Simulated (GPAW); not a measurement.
The system is Ti3In.

```
CELL_PARAMETERS angstrom
4.15623 0.00000 0.00000
0.00000 4.15623 0.00000
0.00000 0.00000 4.15623
ATOMIC_POSITIONS crystal
In 0.00000 0.00000 0.00000
Ti 0.50000 0.50000 0.00000
Ti 0.50000 0.00000 0.50000
Ti 0.00000 0.50000 0.50000
```

The cell comes from a database or a generator and needn't be the stable form of this composition.

Base run:

| Item | Value |
| --- | --- |
| Program | GPAW 26.7.0 |
| Functional | PBEsol |
| Potentials or basis | PAW data sets generated in the run's folder for this functional |
| Cutoff | 600 eV |
| Basis | pw |
| k mesh | 7 × 7 × 7 |
| Occupations | fermi-dirac, width 0.05 eV |
| Spin | no spin polarisation |

Its results: pressure -4.2 GPa.

Problem. The run is repeated on the same cell with these changes: functional from PBEsol to LDA; potentials or basis from PAW data sets generated in the run's folder for this functional to the program's PAW data sets (release 1.2.1) made for this functional. What comes out?

Solution. Pressure -8.2 GPa.

Wall times with 4 atoms in the input: LDA band structure, 2.8 min; PBEsol band structure, 3 min. They ran on one thread of Arm Neoverse V1. Each time covers all that its run computed. The hosts were shared with other jobs.
